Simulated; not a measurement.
**InP: a one-atom displacement scan**

Aim: for InP, map the energy as atom 1 (In) is pushed off its site.

The COD entry's cell or inner coordinates are ideal or old and differ from later refinements, so a difference from it is no clean test against experiment.

Program: an electronic-structure code. Level of theory: DFT r2SCAN, scalar-relativistic, plane waves, PAW. These are calculated values, not measurements.

3 further runs of the same task are left out: 1 that didn't finish, 2 set aside as unsound or not needed. Runs told in other sessions of the task aren't counted.

**1. The starting structure**

The structure is cubic, space group F-43m (No. 216). Conventional cell: a = 5.907 Å, b = 5.907 Å, c = 5.907 Å, α = 90.00°, β = 90.00°, γ = 90.00°. Around In (site symmetry -43m) lie 4 P at 2.56 Å. Around P (site symmetry -43m) lie 4 In at 2.56 Å.

Structure file:

```
CELL_PARAMETERS angstrom
5.90714 0.00000 0.00000
0.00000 -5.90714 0.00000
0.00000 0.00000 -5.90714
ATOMIC_POSITIONS crystal
In 0.00000 0.00000 0.00000
In 0.50000 0.50000 0.00000
In 0.50000 0.00000 0.50000
In 0.00000 0.50000 0.50000
P 0.75000 0.75000 0.75000
P 0.25000 0.25000 0.75000
P 0.25000 0.75000 0.25000
P 0.75000 0.25000 0.25000
```

It is built from the cell relaxed beforehand with the same method (25.77 Å³/atom).

**2. Zero of the scan**

Input file input.yaml:

```yaml
crystal:
  lattice:
    - [5.9071378693, 0.0, 0.0]
    - [0.0, -5.9071378693, 0.0]
    - [0.0, 0.0, -5.9071378693]
  atoms:
    - { symbol: In, position: [0.0, 0.0, 0.0] }
    - { symbol: In, position: [0.5, 0.5, 0.0] }
    - { symbol: In, position: [0.5, 0.0, 0.5] }
    - { symbol: In, position: [0.0, 0.5, 0.5] }
    - { symbol: P, position: [0.75, 0.75, 0.75] }
    - { symbol: P, position: [0.25, 0.25, 0.75] }
    - { symbol: P, position: [0.25, 0.75, 0.25] }
    - { symbol: P, position: [0.75, 0.25, 0.25] }
basis:
  ecutwfc: 500
kpoints:
  mp_grid: { grid: [6, 6, 6] }
hamiltonian:
  xc: r2scan
scf:
  occupations: { method: gaussian, width: 0.05 }
output:
  forces: true
  stress: true
  eigenvalues: true
  write_density: true
  write_potential: true
  elf: true
  volumetric_format: npy
```

The run is started by

```
$ dft run input.yaml --threads 1 --pin off --max-ram 2560MiB --backend cpu --events-out ev --progress --plain --runs-dir out
```

The program printed, cut to the lines that bear on the results:

```text
Warning: RAYON_NUM_THREADS=1 ignored (pool sized by the plan → 1); use --threads N
[...]
Pseudopotentials: kind: paw
Pseudopotential: In, paw, valence charge 13, recommended cutoff 500 eV (meta_gga), In.paw
Pseudopotential: P, paw, valence charge 5, recommended cutoff 500 eV (meta_gga), P.paw
Functional definition: r2SCAN
[...]
Crystal: 8 atoms, lattice volume = 206.125 Å³
Basis set: ecut = 500 eV, 5185 PW (Γ), exchange–correlation on 180×180×180 points (64 copies of the dense FFT grid, shifted against one another)
Bands: 44, of which v1, the nominal top of the filled ones, is band 36 counted from 1 (35 counted from 0)
Symmetry: 96 space group operations
Space group: F-43m (ITA 216), of the structure as read, at distance tolerance 5.9e-5 Å
k-points: 20 of 216 (time reversal used)
[...]
SCF iter   1: F=—  HF=-25486.928864 eV  |F-HF|=—  |Δ(HF+E_count)|=         —  Δρ=6.54e-3  dr2=7.06e-2  dr2_τ=4.16e-2  ethr=1.77e-3  ⟨swp⟩=8.3  Hψ=3854  notcnv=0
[...]
SCF iter   6: F=-25486.958053 eV  HF=-25486.958053 eV  |F-HF|=8.00e-9  |Δ(HF+E_count)|=   8.06e-8  Δρ=3.22e-6  dr2=3.12e-8  dr2_τ=1.20e-9  ethr=1.39e-10  ⟨swp⟩=16.3  Hψ=7113  notcnv=0
[...]
SCF converged after 6 iterations
Free energy (F): -25486.958053 eV
[...]
E sigma→0 (E₀):  -25486.958053 eV
Fermi energy:    7.035930 eV
[...]
--- Forces (eV/Å), atoms counted from 1 ---
  atom   1  In     0.00000000     0.00000000    -0.00000000
  atom   2  In     0.00000000     0.00000000    -0.00000000
  atom   3  In     0.00000000    -0.00000000    -0.00000000
  atom   4  In     0.00000000     0.00000000    -0.00000000
  atom   5  P     -0.00000000    -0.00000000    -0.00000000
  atom   6  P     -0.00000000    -0.00000000     0.00000000
  atom   7  P     -0.00000000    -0.00000000     0.00000000
  atom   8  P     -0.00000000    -0.00000000    -0.00000000
[...]
--- Stress (GPa, compression-positive) ---
       -0.006342      -0.000000      -0.000000
        0.000000      -0.006342       0.000000
       -0.000000      -0.000000      -0.006342
  P = ⅓ Tr σ = -0.0063 GPa (-0.063 kbar)
--- Band table (eV; the first three rows and the last of 20) ---
[...]
```

Wall time 62 s (1 thread of Intel Xeon at 2.50GHz (Skylake/Cascade Lake), shared host); peak memory 0.8 GiB.

Density in a lattice plane of the grid's cell (edges 5.91 and 5.91 Å, at 0.000 of the third edge), which holds In.

Ten even steps from '0' (0.01 e/Å³) to '9' (13.14 e/Å³):
```
652100000000000000000125
221000000000000000000012
000000000000000000000000
000000000000000000000000
000000000000000000000000
000000000000000000000000
000000000000000000000000
000000000012221000000000
000000000125652100000000
000000000137973100000000
000000000125652100000000
000000000012221000000000
000000000000000000000000
000000000000000000000000
000000000000000000000000
000000000000000000000000
000000000000000000000000
221000000000000000000012
652100000000000000000125
973100000000000000000137
```
Columns run along the first of these edges and rows up along the second, over one cell in 24 and 20 even steps from the bottom left corner. Atoms in the plane (fractional): In at (0.00, 0.00), In at (0.50, 0.50).

ELF in the same plane.

Ten even steps from ' ' (0.00) to '@' (0.53):
```
    ::==------::..              ..::------==::  
::--====--==++==::..          ..::==++==--====--
========++####**++--....  ....--++**####++======
----==++%%@@@@%%##++--::..::--++##%%@@@@%%++==--
----==**%%@@@@@@%%**==------==**%%@@@@@@%%**==--
..::--++##%%@@@@%%++==------==++%%@@@@%%##++--::
  ....--++**####++==============++####**++--....
      ..::==++==--====--::--====--==++==::..    
        ..::------==::      ::==------::..      
        ..::----====..      ..====----::..      
        ..::------==::      ::==------::..      
      ..::==++==--====--::--====--==++==::..    
  ....--++**####++==============++####**++--....
..::--++##%%@@@@%%++==------==++%%@@@@%%##++--::
----==**%%@@@@@@%%**==------==**%%@@@@@@%%**==--
----==++%%@@@@%%##++--::..::--++##%%@@@@%%++==--
========++####**++--....  ....--++**####++======
::--====--==++==::..          ..::==++==--====--
    ::==------::..              ..::------==::  
    ..====----::..              ..::----====..  
```
Columns run along the first of these edges and rows up along the second, over one cell in 24 and 20 even steps from the bottom left corner. Atoms in the plane (fractional): In at (0.00, 0.00), In at (0.50, 0.50).

Both are smooth fields of the valence electrons: close to the nuclei they are not physical.

Maxima of ELF outside the ion cores: 0.90 on the P–In line, 0.9 Å from P.

The cell is repeated 4 times, 8 atoms in all. The reference gives a free energy of -25486.9581 eV, pressure -0.01 GPa, largest force 0.000 eV/Å and gap on the mesh 1.03 eV.

**3. The scan: a one-atom displacement scan**

Atom 1 (In) is moved by x along the Cartesian unit vector (-0.707, 0.707, 0.000); the cell and all other atoms stay fixed. Forces below are components along that vector, summed over the moved atoms. In a periodic cell its images move with it.

**4. At x = -0.300 Å**

input.yaml, as its differences from that of step 2:

```diff
@@ -6,3 +6,3 @@
   atoms:
-    - { symbol: In, position: [0.0, 0.0, 0.0] }
+    - { symbol: In, position: [0.0359111365, 0.0359111365, 0.0] }
     - { symbol: In, position: [0.5, 0.5, 0.0] }
@@ -26,5 +26 @@
   eigenvalues: true
-  write_density: true
-  write_potential: true
-  elf: true
-  volumetric_format: npy
```

The run is started by

```
$ dft run input.yaml --threads 1 --pin off --max-ram 2560MiB --backend cpu --events-out ev --progress --plain --runs-dir out
```

The program printed, cut to the lines that bear on the results:

```text
Warning: RAYON_NUM_THREADS=1 ignored (pool sized by the plan → 1); use --threads N
[...]
Pseudopotentials: kind: paw
Pseudopotential: In, paw, valence charge 13, recommended cutoff 500 eV (meta_gga), In.paw
Pseudopotential: P, paw, valence charge 5, recommended cutoff 500 eV (meta_gga), P.paw
Functional definition: r2SCAN
[...]
Crystal: 8 atoms, lattice volume = 206.125 Å³
Basis set: ecut = 500 eV, 5185 PW (Γ), exchange–correlation on 180×180×180 points (64 copies of the dense FFT grid, shifted against one another)
Bands: 44, of which v1, the nominal top of the filled ones, is band 36 counted from 1 (35 counted from 0)
Symmetry: 2 space group operations
Space group: Cm (ITA 8), of the structure as read, at distance tolerance 5.9e-5 Å
k-points: 68 of 216 (time reversal used)
[...]
SCF converged after 7 iterations
Free energy (F): -25486.545857 eV
[...]
E sigma→0 (E₀):  -25486.545857 eV
Fermi energy:    7.087422 eV
[...]
--- Forces (eV/Å), atoms counted from 1 ---
  atom   1  In    -2.01422598     2.01422598    -1.07984141
  atom   2  In     0.29712240    -0.29712240     0.02281738
  atom   3  In     0.28994717     0.37447528    -0.01392873
  atom   4  In    -0.37447528    -0.28994717    -0.01392873
  atom   5  P      0.48344766    -0.48344766    -0.39678149
  atom   6  P      1.19558367    -1.19558367     1.33172180
  atom   7  P     -0.01245742    -0.13507482     0.07497156
  atom   8  P      0.13507482     0.01245742     0.07497156
[...]
--- Stress (GPa, compression-positive) ---
        0.453783      -0.767361       1.401819
       -0.767361       0.453783      -1.401819
        1.401818      -1.401818       1.039599
  P = ⅓ Tr σ = 0.6491 GPa (6.491 kbar)
--- Band table (eV; the first three rows and the last of 68) ---
[...]
```

Run time: 3 min. Hardware: 1 thread of Intel Xeon at 2.50GHz (Skylake/Cascade Lake), shared host; peak memory 1 GiB.

**5. At x = 0.225 Å**

input.yaml, as its differences from that of step 4:

```diff
@@ -6,3 +6,3 @@
   atoms:
-    - { symbol: In, position: [0.0359111365, 0.0359111365, 0.0] }
+    - { symbol: In, position: [-0.0269333524, -0.0269333524, 0.0] }
     - { symbol: In, position: [0.5, 0.5, 0.0] }
```

The run is started by

```
$ dft run input.yaml --threads 1 --pin off --max-ram 2560MiB --backend cpu --events-out ev --progress --plain --runs-dir out
```

The program printed, cut to the lines that bear on the results:

```text
Warning: RAYON_NUM_THREADS=1 ignored (pool sized by the plan → 1); use --threads N
[...]
Pseudopotentials: kind: paw
Pseudopotential: In, paw, valence charge 13, recommended cutoff 500 eV (meta_gga), In.paw
Pseudopotential: P, paw, valence charge 5, recommended cutoff 500 eV (meta_gga), P.paw
Functional definition: r2SCAN
[...]
Crystal: 8 atoms, lattice volume = 206.125 Å³
Basis set: ecut = 500 eV, 5185 PW (Γ), exchange–correlation on 180×180×180 points (64 copies of the dense FFT grid, shifted against one another)
Bands: 44, of which v1, the nominal top of the filled ones, is band 36 counted from 1 (35 counted from 0)
Symmetry: 2 space group operations
Space group: Cm (ITA 8), of the structure as read, at distance tolerance 5.9e-5 Å
k-points: 68 of 216 (time reversal used)
[...]
SCF converged after 7 iterations
Free energy (F): -25486.729921 eV
[...]
E sigma→0 (E₀):  -25486.729921 eV
Fermi energy:    7.080010 eV
[...]
--- Forces (eV/Å), atoms counted from 1 ---
  atom   1  In     1.46413951    -1.46413951    -0.59731219
  atom   2  In    -0.22079507     0.22079507     0.01316003
  atom   3  In    -0.21778459    -0.28158098    -0.00807985
  atom   4  In     0.28158098     0.21778459    -0.00807985
  atom   5  P     -0.80945452     0.80945452     0.85948445
  atom   6  P     -0.41082049     0.41082049    -0.34546267
  atom   7  P     -0.08575560     0.00111836     0.04314490
  atom   8  P     -0.00111836     0.08575560     0.04314490
[...]
--- Stress (GPa, compression-positive) ---
        0.253718      -0.437101      -1.006945
       -0.437101       0.253718       1.006945
       -1.006946       1.006946       0.566333
  P = ⅓ Tr σ = 0.3579 GPa (3.579 kbar)
--- Band table (eV; the first three rows and the last of 68) ---
[...]
```

Wall time 3.3 min (1 thread of Intel Xeon at 2.50GHz (Skylake/Cascade Lake), shared host); peak memory 1 GiB.

**6. x = -0.150 Å**

input.yaml, as its differences from that of step 5:

```diff
@@ -6,3 +6,3 @@
   atoms:
-    - { symbol: In, position: [-0.0269333524, -0.0269333524, 0.0] }
+    - { symbol: In, position: [0.0179555683, 0.0179555683, 0.0] }
     - { symbol: In, position: [0.5, 0.5, 0.0] }
```

The run is started by

```
$ dft run input.yaml --threads 1 --pin off --max-ram 2560MiB --backend cpu --events-out ev --progress --plain --runs-dir out
```

The program printed, cut to the lines that bear on the results:

```text
[...]
SCF converged after 7 iterations
Free energy (F): -25486.857852 eV
[...]
E sigma→0 (E₀):  -25486.857852 eV
Fermi energy:    7.067379 eV
[...]
--- Forces (eV/Å), atoms counted from 1 ---
  atom   1  In    -0.95370850     0.95370850    -0.26228859
  atom   2  In     0.14621975    -0.14621975     0.00595322
  atom   3  In     0.14533048     0.18805070    -0.00366873
  atom   4  In    -0.18805070    -0.14533048    -0.00366873
  atom   5  P      0.30915277    -0.30915277    -0.26786205
  atom   6  P      0.48567283    -0.48567283     0.49255300
  atom   7  P      0.00861867    -0.04676943     0.01949122
  atom   8  P      0.04676943    -0.00861867     0.01949122
[...]
--- Stress (GPa, compression-positive) ---
        0.109606      -0.195989       0.650096
       -0.195989       0.109606      -0.650096
        0.650096      -0.650096       0.243210
  P = ⅓ Tr σ = 0.1541 GPa (1.541 kbar)
--- Band table (eV; the first three rows and the last of 68) ---
[...]
```

Run time: 3.1 min. Hardware: 1 thread of Intel Xeon at 2.50GHz (Skylake/Cascade Lake), shared host; peak memory 1 GiB.

**7. At x = 0.075 Å**

input.yaml, as its differences from that of step 6:

```diff
@@ -6,3 +6,3 @@
   atoms:
-    - { symbol: In, position: [0.0179555683, 0.0179555683, 0.0] }
+    - { symbol: In, position: [-0.0089777841, -0.0089777841, 0.0] }
     - { symbol: In, position: [0.5, 0.5, 0.0] }
```

The run is started by

```
$ dft run input.yaml --threads 1 --pin off --max-ram 2560MiB --backend cpu --events-out ev --progress --plain --runs-dir out
```

The program printed, cut to the lines that bear on the results:

```text
Warning: RAYON_NUM_THREADS=1 ignored (pool sized by the plan → 1); use --threads N
[...]
Pseudopotentials: kind: paw
Pseudopotential: In, paw, valence charge 13, recommended cutoff 500 eV (meta_gga), In.paw
Pseudopotential: P, paw, valence charge 5, recommended cutoff 500 eV (meta_gga), P.paw
Functional definition: r2SCAN
[...]
Crystal: 8 atoms, lattice volume = 206.125 Å³
Basis set: ecut = 500 eV, 5185 PW (Γ), exchange–correlation on 180×180×180 points (64 copies of the dense FFT grid, shifted against one another)
Bands: 44, of which v1, the nominal top of the filled ones, is band 36 counted from 1 (35 counted from 0)
Symmetry: 2 space group operations
Space group: Cm (ITA 8), of the structure as read, at distance tolerance 5.9e-5 Å
k-points: 68 of 216 (time reversal used)
[...]
SCF converged after 7 iterations
Free energy (F): -25486.933182 eV
[...]
E sigma→0 (E₀):  -25486.933182 eV
Fermi energy:    7.051772 eV
[...]
--- Forces (eV/Å), atoms counted from 1 ---
  atom   1  In     0.47009833    -0.47009833    -0.06509957
  atom   2  In    -0.07281460     0.07281460     0.00150394
  atom   3  In    -0.07270325    -0.09411971    -0.00092831
  atom   4  In     0.09411971     0.07270325    -0.00092831
  atom   5  P     -0.21790824     0.21790824     0.21154413
  atom   6  P     -0.17387800     0.17387800    -0.15593404
  atom   7  P     -0.01826687     0.00864753     0.00492091
  atom   8  P     -0.00864753     0.01826687     0.00492091
[...]
--- Stress (GPa, compression-positive) ---
        0.022712      -0.049256      -0.318683
       -0.049256       0.022712       0.318683
       -0.318683       0.318683       0.055316
  P = ⅓ Tr σ = 0.0336 GPa (0.336 kbar)
--- Band table (eV; the first three rows and the last of 68) ---
[...]
```

Run time: 3.2 min. Hardware: 1 thread of Intel Xeon at 2.50GHz (Skylake/Cascade Lake), shared host; peak memory 1 GiB.

**8. Results of the scan**

Collected from the runs (energy zero: the undisturbed cell):

```
 x (Å)  ΔE (meV/cell)  force on the moved atoms (eV/Å)  pressure (GPa)  gap on the mesh (eV)
-0.300          412.2                            2.849             0.6                  0.82
-0.150          100.2                            1.349             0.2                  0.94
 0.000            0.0                            0.000             0.0                  1.03
 0.075           24.9                           -0.665             0.0                  0.99
 0.225          228.1                           -2.071             0.4                  0.89
```

**9. Results**

```
                                                        quantity       value
force constant along x, from the points at -0.150, 0 and 0.075 Å  8.91 eV/Å²
```

What this shows: Near the site the force constant is 8.91 eV/Å²; for the mass of In against a rigid frame that is a vibration of about 145 cm⁻¹. The step of 0.15 Å is wide, so anharmonic terms mix in. No sampled point lies below the undisturbed cell. The gap on the mesh stays between 0.82 and 1.03 eV.

Spin-orbit coupling is left out, though the cell holds In; it can move the gap.
